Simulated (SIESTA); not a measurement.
The system is SnO2 (Cassiterite).

```
CELL_PARAMETERS angstrom
4.73800 0.00000 0.00000
0.00000 4.73800 0.00000
0.00000 0.00000 3.18650
ATOMIC_POSITIONS crystal
Sn 0.50000 0.50000 0.50000
Sn 0.00000 0.00000 0.00000
O 0.80710 0.19290 0.50000
O 0.69290 0.69290 0.00000
O 0.19290 0.80710 0.50000
O 0.30710 0.30710 0.00000
```

Base run:

* Program: SIESTA 5.4.2
* Functional: PBE
* Potentials or basis: PseudoDojo 0.4 standard (PBE files)
* Basis: SZ (energy shift 0.003 Ry)
* Grid cutoff: 800 Ry
* Energy shift: 0.003 Ry
* k mesh: 6 × 6 × 8
* Occupations: fermi-dirac, width 0.05 eV
* Spin: no spin polarisation

Its results: band gap on the k mesh 0.31 eV, direct; pressure 28.2 GPa; largest force 0.528 eV/Å.

Problem. The run is repeated on the same cell with these changes: functional from PBE to RPBE; basis from SZ (energy shift 0.003 Ry) to DZP (energy shift 0.003 Ry; two zetas on semicore shells). What comes out?

Solution. Band gap on the k mesh 1.13 eV, direct; pressure 21.2 GPa; largest force 0.312 eV/Å.

Several settings changed at once, so the effect can't be laid on one alone.

Caveats: spin-orbit coupling is left out, which moves the levels of the heavy elements; the basis of atomic orbitals isn't converged, which shifts pressures, moduli and gaps; the basis has no polarisation orbitals (some runs); the pressure on the cell as given is tens of GPa (some runs); so large a pressure means that the cell lies far from this level's equilibrium, or that cutoff or potentials fall short (some runs); the potentials were made for another functional, which shifts forces and pressure (some runs).

Wall-clock times with 6 atoms in the input: PBE band structure, 52 s; RPBE band structure, 4.5 min. They ran on one thread of Intel Xeon Platinum 8259CL (Skylake/Cascade Lake). Launch command of the longer: `siesta < SnO2.fdf > SnO2.out 2>&1`. The times give a sense of scale, and aren't a controlled comparison. The hosts were shared with other jobs.
